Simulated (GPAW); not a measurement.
Runs of GPAW 26.7.0 on P2Ru. It takes space group Pnnm (No. 58, orthorhombic). Conventional cell: a = 5.117 Å, b = 5.891 Å, c = 2.871 Å, α = 90.00°, β = 90.00°, γ = 90.00°. Ru (site symmetry 2/m) has 6 P at 2.35 to 2.37 Å as nearest neighbours. P (site symmetry m) has 1 P at 2.23 Å and 3 Ru at 2.35 to 2.37 Å as nearest neighbours. 

| task | level | spin | cell | optimizer | fmax | max steps | band path | band points | gap on the mesh (eV) | pressure (GPa) | largest force (eV/Å) |
| --- | --- | --- | --- | --- | --- | --- | --- | --- | --- | --- | --- |
| relaxation of cell and atoms | PW91+D4 | off | relaxed | BFGS | 0.05 eV/Å | 60 | - | - | 0.80 | 0.1 | 0.03 |
| band structure | PW91 | SOC, no magnetisation | as given | - | - | - | GXSYGZURTZ,YT,UX,SR | 100 | - | 4.8 | (b) |
| relaxation of cell and atoms | WC | off | relaxed to 5 GPa | LBFGS | 0.05 eV/Å | 60 | - | - | 0.82 | 5.0 | 0.01 |
| relaxation of cell and atoms | PBEsol+D3 | off | relaxed to 2 GPa | BFGS | 0.02 eV/Å | 40 | - | - | (a) | 2.0 | 0.01 |

Alike in all rows: potentials or basis PAW data sets generated in the run's folder for this functional, pw; k mesh 3 × 3 × 6; cutoff (eV) 600; smearing fermi-dirac 0.05 eV.

Problem. Fill in the values left out.

Solution. (a) 0.83; (b) 0.06.

Caveats: the real-space grid changes only in steps as the cell moves (some runs); an odd mesh through Γ misses points on the zone boundary, where band edges often lie (some runs); spin-orbit coupling was added after a scalar SCF, so levels and gaps hold it while energy, forces, pressure and moments don't (some runs); this program's spin-orbit splittings come out too wide for heavy elements (some runs).

A k mesh can miss the band edges, and rows without SOC leave out spin-orbit coupling on Ru.

Runs at the PBE level aren't shown here.

Wall time of the runs with 6 atoms in the input: PW91+D4 cell relaxation, 3.6 min; PW91 band structure, 4.9 min; WC cell relaxation, 5.3 min; PBEsol+D3 cell relaxation, 5.8 min. They ran on one thread of Arm Neoverse V1. Each time covers all that its run computed. The hosts were shared, so the times are rough.
